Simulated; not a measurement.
**MnBr2 under changes of volume**

One of the cells (26.075 Å³/atom); the others are scaled copies at fixed shape and fractional positions:

```
Br Mn
1.0
     3.82000    0.00000    0.00000
    -1.91000    3.30822    0.00000
     0.00000    0.00000    6.19000
Br Mn
2 1
Direct
  0.66667 0.33333 0.75000
  0.33333 0.66667 0.25000
  0.00000 0.00000 0.00000
```

```yaml
Program: an electronic-structure code
Functional: PBEsol
Potentials_or_basis: built-in PAW
Cutoff: "420 eV (not typed: the program's choice for these potentials)"
k_mesh: 8 × 8 × 5
Occupations: fermi-dirac, width 0.05 eV
Spin: collinear spin, ferromagnetic start
Starting_moments: "[0.0, 0.0, 4.0] μB"
```

| volume (Å³/atom) | energy over the lowest point (meV/atom) | pressure (GPa) | gap on the mesh (eV) | largest force (eV/Å) |
| --- | --- | --- | --- | --- |
| 24.511 | 3.09 | 1.5 | 1.11 | 0.049 |
| 25.032 | 0.00 | 0.4 | 1.20 | 0.175 |
| 25.554 | 0.24 | -0.5 | 1.28 | 0.292 |
| 26.075 | 3.46 | -1.4 | 1.36 | 0.399 |
| 26.597 | 9.33 | -2.2 | 1.43 | 0.499 |
| 27.118 | ? | ? | ? | ? |
| 27.640 | 27.92 | -3.5 | 1.57 | 0.676 |

Question: What does the run at 27.118 Å³/atom give?

Answer: Energy over the lowest point 17.57 meV/atom; pressure -2.9 GPa; gap on the mesh 1.50 eV; largest force 0.591 eV/Å.

Worked out: A Birch-Murnaghan fit of order 3 (a polynomial in V^(-2/3)) to the other rows has its minimum at 25.25 Å³/atom with B0 = V·E''(V) = 47 GPa and B' = 4.5 at fixed shape and positions, which overstates the stiffness. It gives 17.56 meV/atom at 27.118 Å³/atom, against the run's 17.57, and -dE/dV = -2.9 GPa, against -2.9. A straight line through the other rows of the gap, of slope 3.81 eV per unit of ln V, gives 1.50 eV, against the run's 1.50.

Energies are extrapolated to zero smearing.

Caveats: odd divisions of the mesh miss points on the zone boundary, where band edges often lie, so the gap on the mesh can be too wide; the cell's inner coordinates are idealised or old, which leaves forces on the atoms; this functional lacks dispersion, which binds the layers, so the pressure and a relaxed spacing across them are unreliable; the PAW data sets come from PBE, with cores solved anew for the run's functional, which leaves a small shift of forces and pressure.

A mesh can miss the band edges. Spin-orbit coupling on Br is left out.

Time and hardware: 7 timed runs behind this (PBEsol single point; inputs of 3 atoms) needed 6.1 to 7.8 s of wall time each (median 6.4 s), on one thread of Intel Xeon at 2.3 GHz. Launch command: `dft run input.yaml --threads 1 --pin off --max-ram 3584MiB --backend cpu --events-out ev --progress --plain --runs-dir out`. The hosts were shared with other jobs. The program was a development build.
